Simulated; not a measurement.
**ZrAu2 under pressure: fit and missing row**

ZrAu2, I4/mmm, a = 3.542 Å, c = 8.733 Å. The structure is a Materials Project entry; whether it is the stable form wasn't checked. The program: PBEsol, PAW, 420 eV, Γ-centred 16×16×16 mesh on 3 atoms, Gaussian smearing 0.10 eV; no spin polarisation. Cell and atoms are relaxed at each pressure, and no other structure is tried, so the rows at high pressure may lie past a change of phase.

```
V (Å³/atom) P (GPa)
     13.862    90.00
     15.121    49.99
          ?    24.98
     17.165    11.99
     17.844     4.04
     18.153     0.98
     18.258     0.00
     18.372    -1.01
```

Task: Take V0 = 18.258 Å³/atom, fit the third-order Birch–Murnaghan form to the other rows, and predict the missing volume.

Result: With the Eulerian strain f = ½[(V0/V)^(2/3) − 1] and y = P/[3f(1 + 2f)^(5/2)], the form is the line y = B0 + 1.5 B0 (B0′ − 4) f. Rows (f, y): 0.10079, 188.1; 0.06696, 181.8; 0.02101, 171.6; 0.00770, 168.3; 0.00193, 167.6; -0.00207, 164.3. Means f = 0.03272, y = 173.62; Σ(Δf)² = 0.008727, ΣΔfΔy = 1.932; the slope is their ratio. y = 166.4 + 221.4 f GPa, so B0 = 166.4 GPa and B0′ = 4 + 2 × (221.4)/(3 × 166.4) = 4.89. P = 24.98 GPa is met at f = 0.03935 (y = 175.11), so V = V0 (1 + 2f)^(−3/2) = 16.297 Å³/atom. The run gave 16.304 Å³/atom, so the fit is 0.007 Å³/atom too low, within twice the rms miss on the fitted rows (0.004 Å³/atom).

The mesh isn't the same in all rows (16×16×16, 18×18×18). Spin–orbit coupling is left out, which can shift energies with elements as heavy as these.

Run times: 8 of the runs behind this (inputs of 3 atoms) needed 39 to 73 s of wall time each (median 49 s), on one thread (processor not recorded). For example: PBEsol cell relaxation, 65 s. Launch command: `dft run input.yaml --threads 1 --pin off --max-ram 1331MiB --backend cpu --events-out ev --progress --plain --runs-dir out`. The program was a development build.
